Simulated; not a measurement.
CdSe with Ba replacing Cd, one structure, two calculations

Cell: a supercell of CdSe (wurtzite type, P6_3mc) built from a COD entry, with the ions relaxed around the defect (PBE).

```cif
data_BaCd15Se16
_symmetry_space_group_name_H-M 'P3m1'
_symmetry_Int_Tables_number 156
_cell_length_a 8.6000
_cell_length_b 8.6000
_cell_length_c 14.0400
_cell_angle_alpha 90.000
_cell_angle_beta 90.000
_cell_angle_gamma 120.000
loop_
_atom_site_label
_atom_site_type_symbol
_atom_site_symmetry_multiplicity
_atom_site_Wyckoff_symbol
_atom_site_fract_x
_atom_site_fract_y
_atom_site_fract_z
Ba Ba 1 a 0.0000 0.0000 0.0458
Cd2 Cd 1 a 0.0000 0.0000 0.4780
Cd3 Cd 3 d 0.0151 0.5076 0.9901
Cd4 Cd 3 d 0.9862 0.4931 0.5071
Cd9 Cd 3 d 0.1785 0.8215 0.2625
Cd10 Cd 3 d 0.1640 0.8360 0.7383
Cd15 Cd 1 c 0.6667 0.3333 0.2405
Cd16 Cd 1 c 0.6667 0.3333 0.7660
Se17 Se 1 a 0.0000 0.0000 0.2603
Se18 Se 1 a 0.0000 0.0000 0.6719
Se19 Se 3 d 0.0040 0.5020 0.1813
Se20 Se 3 d 0.9904 0.4952 0.6923
Se25 Se 3 d 0.1746 0.8254 0.4487
Se26 Se 3 d 0.1674 0.8326 0.9254
Se31 Se 1 c 0.6667 0.3333 0.4291
Se32 Se 1 c 0.6667 0.3333 0.9518
```

One atom of each set is listed.

First run. Computed with an electronic-structure code: DFT, PBE, plane waves and PAW, scalar-relativistic, 420 eV cutoff, Γ-centred 3×3×2 k-points, Fermi–Dirac smearing 0.01 eV.

| site | V_zz (10²¹ V/m²) | η |
| --- | --- | --- |
| Ba | -15.22 | 0.00 |
| Cd2 | 3.60 | 0.00 |
| Cd3 | 5.76 | 0.33 |
| Cd4 | 1.90 | 0.66 |
| Cd9 | -4.77 | 0.68 |
| Cd10 | 3.35 | 0.31 |
| Cd15 | 1.29 | 0.00 |
| Cd16 | -3.04 | 0.00 |
| Se17 | -20.7 | 0.00 |
| Se19 | 2.16 | 0.28 |
| Se20 | -1.95 | 0.08 |
| Se25 | -4.52 | 0.02 |
| Se26 | -17.36 | 0.01 |
| Se31 | 3.24 | 0.00 |

Second run. The same atoms and settings, except that the functional is r2SCAN and the cutoff is 500 eV.

Task: Given the first result, estimate the second.

Result: 

```tsv
site	V_zz	η	change of V_zz
Ba	-15.92	0.00	-0.70
Cd2	4.07	0.00	+0.47
Cd3	6.14	0.34	+0.38
Cd4	2.03	0.67	+0.13
Cd9	-5.09	0.68	-0.32
Cd10	3.62	0.30	+0.27
Cd15	1.32	0.00	+0.03
Cd16	-3.20	0.00	-0.16
Se17	-20.8	0.00	-0.11
Se19	1.85	0.64	-0.31
Se20	-1.80	0.17	+0.15
Se25	-4.86	0.03	-0.34
Se26	-16.92	0.02	+0.44
Se31	3.08	0.00	-0.16
```

The largest change of V_zz is on Ba, from -15.22 to -15.92. In per cent, |V_zz| changes by +5 on Ba, +2 to +13 on Cd, -15 to +8 on Se (all sites that start above 0.5). Where |V_zz| stays above 0.1, η moves most on Se19, from 0.28 to 0.64. The table leaves out 2 of the 16 sites, with |V_zz| up to 3.07; their tensors move by 0.05 at most along any direction. The statements above cover all sites.

The defect repeats with the cell of 32 atoms, so it feels its images: sites between two images don't show the values beside a lone defect, and zeros or small values of η there can come from the images' arrangement. Cd and Se carry a gradient in the pure host already, so the values there aren't the defect's effect alone. The relaxation keeps the site symmetry 3m of the start, so the impurity can move only along its axis; a start off the site could end lower.
For the first run: Without spin–orbit coupling (the program notes it for Ba and Cd) the gradients can shift by some per cent, and by up to a factor of two, as the program warns. With a gap of 0.7 eV on this mesh, small gradients can still move by 0.1 × 10²¹ V/m² or more as the k-mesh gets denser.
For the second run: Without spin–orbit coupling (the program notes it for Ba and Cd) the gradients can shift by some per cent, and by up to a factor of two, as the program warns.

Run times: of two timed runs behind this (inputs of 32 atoms), the shorter took 53 s of wall time and the longer 2.7 min, on 4 threads of AMD EPYC 9R45 (Zen 5). Launch command: `dft run input.yaml --threads 4 --pin off --max-ram 8192MiB --backend cpu --events-out ev --progress --plain --runs-dir out`. The machines were shared with other jobs. The program was a development build.
